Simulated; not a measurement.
**ZrC: the effect of functional**

ZrC:

```
Zr C
1.0
     0.00000    2.41138    2.41138
     2.41138    0.00000    2.41138
     2.41138    2.41138    0.00000
Zr C
1 1
Direct
  0.50000 0.50000 0.50000
  0.00000 0.00000 0.00000
```

The cell isn't the ideal one: volume scaled by 1.06.

Alike in all runs:

```yaml
Program: an electronic-structure code
Task: single point
Potentials_or_basis: all-electron LAPW, scalar-relativistic
Basis_error_allowed: 0.001 eV/atom
k_mesh: 10 × 10 × 10
Occupations: fermi-dirac, width 0.05 eV
Spin: no spin polarisation
```

Problem. One run gave: pressure -18.8 GPa. Which functional did it use?
A. PBEsol
B. LDA
C. r2SCAN

Solution. A.

```tsv
functional	cutoff	pressure (GPa)
LDA	244 eV (chosen from the basis error)	-22.4
PBEsol	245 eV (chosen from the basis error)	-18.8
r2SCAN	245 eV (chosen from the basis error)	-13.9
```

Wall time of the runs with 2 atoms in the input: LDA single point, 10 s; r2SCAN single point, 14 s; PBEsol single point, 16 s. They ran on one thread of AMD EPYC 7R43 (Zen 3). This isn't a like-for-like benchmark. The hosts were shared, and the program was a development build.
